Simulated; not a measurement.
A plane-wave DFT run (scalar-relativistic PAW potentials unless the input names others): input and command.

```yaml
crystal:
  lattice:
    - [2.8621655518, 0.0, 0.0]
    - [0.0, 2.8621655518, 0.0]
    - [0.0, 0.0, 2.8124058901]
  atoms:
    - { symbol: Ga, position: [0.0, 0.0, 0.0] }
    - { symbol: Co, position: [0.5, 0.5, 0.5] }
basis:
  ecutwfc: 420
kpoints:
  mp_grid: { grid: [0, 12, 12] }
hamiltonian:
  xc: pbesol
scf:
  occupations: { method: gaussian, width: 0.1 }
  max_iter: 50
output:
  forces: true
  eigenvalues: true
  stress: true
```

```bash
dft run input.yaml --threads 4 --pin off --max-ram 10240MiB --backend cpu --events-out ev --progress --plain --runs-dir out
```

Question: What will the program do with this input?

Answer: The program refuses it, because of a mesh with a zero (kpoints.mp_grid.grid: [12, 12, 12] → [0, 12, 12]). With the sound run's settings it is accepted.

Abridged log:
```
Error: invalid value for `kpoints.mp_grid.grid`: each dimension must be in 1..=255
```